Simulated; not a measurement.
**An elastic constant from a strain scan in Si**

These are results of DFT PBEsol, scalar-relativistic, plane waves, PAW, not measurements. Settings: plane waves to 420 eV, k-mesh 22×22×22 (Γ-centred), Gaussian smearing 0.15 eV. No spin polarisation. Energies are free energies at this smearing, counted from the undisturbed cell; pressure is positive in compression.

The undisturbed cell (as given, not relaxed at this level; it stands at 0.6 GPa; this fcc form isn't the usual structure):

```xyz
1
Lattice="0.0000 1.9108 1.9108 1.9108 0.0000 1.9108 1.9108 1.9108 0.0000" Properties=species:S:1:pos:R:3 pbc="T T T"
Si    0.0000    0.0000    0.0000
```

The cell is strained by ε times the Voigt pattern (0, 0, 0, 1, 0, 0) (xx, yy, zz, yz, xz, xy; engineering shear) with fractional coordinates fixed. The cell holds 1 atom in V0 = 13.95 Å³. The stress column is τ = (1/V0) dE/dε, got from the stress tensor σ (compression positive) at each point as −det(1 + εP) σ : P(1 + εP)⁻¹, with P the pattern as a tensor.

| ε | ΔE (meV/atom) | τ (GPa) |
| --- | --- | --- |
| -0.0350 | 0.355 | -0.309 |
| -0.0300 | 0.243 | -0.214 |
| -0.0200 | 0.108 | -0.106 |
| -0.0100 | 0.035 | -0.068 |
| 0.0000 | 0.000 | 0.000 |
| 0.0100 | 0.035 | 0.068 |
| 0.0200 | 0.108 | 0.106 |
| 0.0300 | 0.243 | 0.214 |
| 0.0350 | 0.355 | 0.309 |
| 0.0400 | ? | ? |

Question: Which combination of elastic constants does this scan measure, and how large is it?

Answer: For small ε, τ = τ0 + Kε with K = pᵀCp, which for this pattern is C44 in the cubic axes. The parabola through τ at ε = -0.0100, 0 and 0.0100 has slope K = 6.8 GPa at zero. The energies per cell, E = NΔE, of the wider pair ε = ±0.0300 give K = 2[E(ε₊)/ε₊ − E(ε₋)/ε₋]/[(ε₊ − ε₋)V0] = 6.2 GPa; energies this small carry numerical noise (the number of plane waves changes with the cell), and higher-order terms add over long steps. The start is under stress, which shifts K from the elastic constant by about the size of that stress.

Question: Predict the withheld row at ε = 0.0400 from the harmonic law, and compare.

Answer: ΔE = V0(τ0 ε + Kε²/2)/N = 0.474 meV/atom and τ = 0.27 GPa. The calculation gives 0.520 meV/atom and 0.46 GPa: the energy lies 10 % above the harmonic value.

In a metal these slopes depend on the k mesh and the smearing.

Run times: 6 of the runs behind this (PBEsol single point) took 3.1 to 16 s of wall time each (median 15 s), on one thread (processor not recorded). The program was a development build.
